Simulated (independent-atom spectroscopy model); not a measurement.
# Ion backscattering of BPS₄

Material: BPS₄, density 2.125 g/cm³ (from a cell in the Crystallography Open Database). Calculated for a thin film: kinematic factor at the mean atomic weight, Rutherford cross section in the laboratory frame with L'Ecuyer screening, area = atoms × cross section. Energy loss, isotope splitting and nuclear resonances are left out, resolution is ideal, and atoms about as light as the ion give no peak.

Conditions: 2 MeV ⁴He ions, scattering angle 150°.

```
energy (keV)  assignment  relative intensity  kinematic factor  cross section (b/sr)
         467           B                 1.9            0.2334                0.0287
        1231           P                21.9            0.6156                 0.325
        1252           S               100.0            0.6259                 0.370
```

Problem. How do the shares of the listed intensity compare with the atomic fractions?

Solution. S: 80.7 % of the intensity, 66.7 % of the atoms; P: 17.7 % of the intensity, 16.7 % of the atoms; B: 1.6 % of the intensity, 16.7 % of the atoms. The Rutherford cross section grows roughly as Z².
